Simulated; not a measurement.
## P2W, vacancy hop by nudged elastic band

The input file (plane waves):

```yaml
crystal:
  lattice:
    - [6.314484, 0.0, 0.0]
    - [1.578621, -5.566448, 0.0]
    - [0.0, 0.0, -9.922332]
  atoms:
    - { symbol: P, position: [0.21697347, 0.13653387, 0.44120188] }
    - { symbol: P, position: [0.28155201, 0.86697017, 0.1902266] }
    - { symbol: P, position: [0.1475433, 0.39931319, 0.09843577] }
    - { symbol: P, position: [0.35056929, 0.60185298, 0.34894114] }
    - { symbol: W, position: [0.04747399, 0.81985463, -0.00022742] }
    - { symbol: W, position: [0.45758654, 0.18243143, 0.25246957] }
    - { symbol: P, position: [0.21538611, 0.14003535, 0.94190553] }
    - { symbol: P, position: [0.28173388, 0.85708124, 0.6881786] }
    - { symbol: P, position: [0.14409053, 0.41412787, 0.60072714] }
    - { symbol: P, position: [0.35208601, 0.59660479, 0.846279] }
    - { symbol: W, position: [0.05305541, 0.81399662, 0.50240701] }
    - { symbol: W, position: [0.44860473, 0.188402, 0.75085626] }
    - { symbol: P, position: [0.70987406, 0.13877573, 0.43998917] }
    - { symbol: P, position: [0.78145325, 0.86402572, 0.18823863] }
    - { symbol: P, position: [0.65078848, 0.40464324, 0.10215363] }
    - { symbol: P, position: [0.84682586, 0.59133232, 0.34867593] }
    - { symbol: W, position: [0.54918885, 0.81690657, -0.00122796] }
    - { symbol: W, position: [0.9503618, 0.18689605, 0.24877114] }
    - { symbol: P, position: [0.78914141, 0.86021444, 0.69213268] }
    - { symbol: P, position: [0.65284341, 0.40734565, 0.60005472] }
    - { symbol: P, position: [0.85219861, 0.59088063, 0.84975071] }
    - { symbol: W, position: [0.54818522, 0.8169262, 0.49861037] }
    - { symbol: W, position: [0.95748082, 0.18745092, 0.74880152] }
kpoints:
  mp_grid: { grid: [2, 3, 2] }
magnetization:
  spin_polarized: false
scf:
  occupations: { method: fermi_dirac, width: 0.1 }
hamiltonian:
  pseudopotentials: { kind: paw }
  xc: pbe
basis:
  ecutwfc: 420
neb:
  images: 3
  relax_end_points: true
  climbing: true
  f_tol: 0.1
  max_iterations: 40
  order_check: false
  final_atoms:
    - { symbol: P, position: [0.21697347, 0.13653387, 0.44120188] }
    - { symbol: P, position: [0.28155201, 0.86697017, 0.1902266] }
    - { symbol: P, position: [0.1475433, 0.39931319, 0.09843577] }
    - { symbol: P, position: [0.35056929, 0.60185298, 0.34894114] }
    - { symbol: W, position: [0.04747399, 0.81985463, -0.00022742] }
    - { symbol: W, position: [0.45758654, 0.18243143, 0.25246957] }
    - { symbol: P, position: [0.21538611, 0.14003535, 0.94190553] }
    - { symbol: P, position: [0.28173388, 0.85708124, 0.6881786] }
    - { symbol: P, position: [0.14409053, 0.41412787, 0.60072714] }
    - { symbol: P, position: [0.35208601, 0.59660479, 0.846279] }
    - { symbol: W, position: [0.05305541, 0.81399662, 0.50240701] }
    - { symbol: W, position: [0.44860473, 0.188402, 0.75085626] }
    - { symbol: P, position: [0.70987406, 0.13877573, 0.43998917] }
    - { symbol: P, position: [0.78145325, 0.86402572, 0.18823863] }
    - { symbol: P, position: [0.71275568, 0.14513749, -0.05735942] }
    - { symbol: P, position: [0.84682586, 0.59133232, 0.34867593] }
    - { symbol: W, position: [0.54918885, 0.81690657, -0.00122796] }
    - { symbol: W, position: [0.9503618, 0.18689605, 0.24877114] }
    - { symbol: P, position: [0.78914141, 0.86021444, 0.69213268] }
    - { symbol: P, position: [0.65284341, 0.40734565, 0.60005472] }
    - { symbol: P, position: [0.85219861, 0.59088063, 0.84975071] }
    - { symbol: W, position: [0.54818522, 0.8169262, 0.49861037] }
    - { symbol: W, position: [0.95748082, 0.18745092, 0.74880152] }
```

Launch command:

```bash
dft run input.yaml --threads 4 --pin off --max-ram 8192MiB --backend cpu --events-out ev --progress --plain --runs-dir out
```

Origin of the cell: a database entry, scaled a little.

The cell is 2×1×2 cells of P2W with one P taken out; atom 15 (P) hops into the empty site, 2.14 Å away before the end points are relaxed. All atoms were shaken by about 0.02 Å first.

Output (shortened):

```
Warning: neb: disabling space-group detection — the band's intermediate images generally break the endpoint symmetry, so no spatial operation reduces the k-mesh or symmetrises the density, ex […]
Pseudopotentials: kind: paw
Pseudopotential: P, paw, valence charge 5, recommended cutoff 420 eV (normal), P.paw
Pseudopotential: W, paw, valence charge 14, recommended cutoff 420 eV (normal), W.paw
Functional definition: PBE
  exchange = pbe_x(kappa = kappa, mu = beta*pi^2/3)
  correlation = pbe_c(beta = beta)
parallel-image band execution: 3 concurrent image workers
NEB image 0
Crystal: 23 atoms, lattice volume = 348.762 Å³
Basis set: ecut = 420 eV, 6857 PW (Γ), exchange–correlation on 90×80×144 points (8 copies of the dense FFT grid, shifted against one another)
Bands: 117, of which v1, the nominal top of the filled ones, is band 94 counted from 1 (93 counted from 0)
[… 6 lines left out …]
Initial density: superposition of atomic densities (neutral atoms: chi_scale 0, normalization atom), corrected by the library's trained network
Functional: x = pbe(κ = 0.804, μ = 0.219515), c = pbe(β = 0.066725)
SCF iter   1: F=—  HF=-94419.839497 eV  Δρ=7.77e-3  dr2=2.99e-1
SCF iter   2: F=—  HF=-94419.816614 eV  Δρ=4.29e-3  dr2=8.98e-2  defer=2
SCF iter   3: F=—  HF=-94419.808414 eV  Δρ=5.77e-4  dr2=1.94e-3  defer=2
SCF iter   4: F=—  HF=-94419.808244 eV  Δρ=1.66e-4  dr2=1.82e-4  defer=2
SCF iter   5: F=—  HF=-94419.808225 eV  Δρ=4.59e-5  dr2=1.66e-5  defer=2
SCF iter   6: F=—  HF=-94419.808188 eV  Δρ=1.27e-5  dr2=1.21e-6  defer=2
SCF iter   7: F=-94419.808188 eV  HF=-94419.808188 eV  Δρ=3.43e-6  dr2=8.47e-8
NEB iter   1: max|band force component| = 8.770e-1 eV/Å  barrier→ = 0.3747 eV  barrier← = 0.5348 eV  Δτ_max = 0.1696 Å  (48 SCF iters)
NEB iter   2: max|band force component| = 4.200e-1 eV/Å  barrier→ = 0.1924 eV  barrier← = 0.3524 eV  CI = image 2  Δτ_max = 0.1988 Å  (21 SCF iters)
NEB iter   3: max|band force component| = 2.854e-1 eV/Å  barrier→ = 0.1747 eV  barrier← = 0.3348 eV  CI = image 2  Δτ_max = 0.0638 Å  (20 SCF iters)
NEB iter   4: max|band force component| = 1.184e-1 eV/Å  barrier→ = 0.1644 eV  barrier← = 0.3245 eV  CI = image 2  Δτ_max = 0.0445 Å  (18 SCF iters)
NEB iter   5: max|band force component| = 3.033e-2 eV/Å  barrier→ = 0.1637 eV  barrier← = 0.3238 eV  CI = image 2  Δτ_max = 0.0000 Å  (18 SCF iters)
--- NEB band (5 images, 5 band iterations, 125 SCF iterations, 72 more in tests of the images' electronic states and relaxations of end points) ---
  forward barrier  = 0.163682 eV
  backward barrier = 0.323773 eV
  lagrangian_above_aufbau_ev (what the smearing adds, to first order; not taken off the barriers): saddle image -0.124083 eV, end points -0.130351 and -0.144509 eV
  climbing image's point = of an order that was not read
  energies are F+E_penalty+E_count in eV, relative to image 0
  image     s (Å)  Δ vs image 0  max|band force component| (eV/Å)
      0    0.0000      0.000000                                 —
      1    0.3438      0.093687                          1.801e-2
  *   2    0.6878      0.163682                          2.717e-2
      3    1.3257      0.040194                          3.033e-2
      4    1.9636     -0.160091                                 —
```

The converged band:

```
image  path over all atoms (Å)  ΔF (eV)   P x      y  z (Å)
    0                     0.00    0.000  4.73  -2.28  -1.05
    1                     0.34    0.094  4.73  -2.02  -0.83
    2                     0.69    0.164  4.72  -1.75  -0.67
    3                     1.33    0.040  4.76  -1.24  -0.29
    4                     1.96   -0.160  4.74  -1.01   0.28
```

Highest image (2), forces in eV/Å:

```xyz
23
Lattice="6.314 0.000 0.000 1.579 -5.566 0.000 0.000 0.000 -9.922" Properties=species:S:1:pos:R:3:forces:R:3 pbc="T T T" image=2
P     1.574   -0.756   -4.351   -0.002    0.000    0.006
P     3.190   -4.743   -1.820    0.005   -0.001    0.007
P     1.586   -2.266   -0.978   -0.006   -0.007    0.002
P     3.185   -3.294   -3.422   -0.006    0.002   -0.015
W     1.558   -4.551    0.002    0.019    0.024    0.010
W     3.169   -0.993   -2.437    0.006   -0.019   -0.015
P     1.542   -0.816   -9.273   -0.028    0.002    0.001
P     3.146   -4.787   -6.850   -0.006   -0.007    0.009
P     1.586   -2.222   -5.931   -0.002    0.003    0.000
P     3.183   -3.307   -8.469   -0.008    0.005    0.015
W     1.577   -4.513   -4.917    0.005    0.000   -0.002
W     3.149   -1.038   -7.416    0.013   -0.009    0.000
P     4.738   -0.793   -4.361    0.005    0.007   -0.009
P     6.305   -4.725   -1.856    0.011    0.015   -0.007
P     4.719   -1.746   -0.666    0.000   -0.005    0.021
P     6.289   -3.265   -3.444   -0.007   -0.010   -0.005
W     4.771   -4.647    0.074   -0.011   -0.013    0.002
W     6.297   -0.969   -2.438   -0.002    0.002   -0.020
P     6.328   -4.822   -6.906   -0.001    0.003    0.005
P     4.733   -2.263   -5.953   -0.001    0.002    0.005
P     6.307   -3.318   -8.433    0.009   -0.001    0.014
W     4.743   -4.531   -4.944    0.005    0.013   -0.013
W     6.333   -1.058   -7.386    0.003   -0.008   -0.011
```

Barrier of this path: 0.16 eV forwards, 0.32 eV backwards, after 5 band iterations.

Caveats: no moments, though an odd count or open d shells may carry them; no spin-orbit coupling, though heavy elements are present; the k mesh is coarse if the cell is a metal; a small cell with a neutral vacancy and no spin, whose shape can make like sites unlike; the cell is held at a rescaled volume, and strain moves barriers; the hop was drawn among near neighbours and need not be the easiest path; few images and a loose tolerance, and neither the top nor the ends were tested for their order.

Time: 4.5 min on 4 threads of Arm Neoverse V1 (shared host), peak memory 1.9 GiB, from the program's own first density.
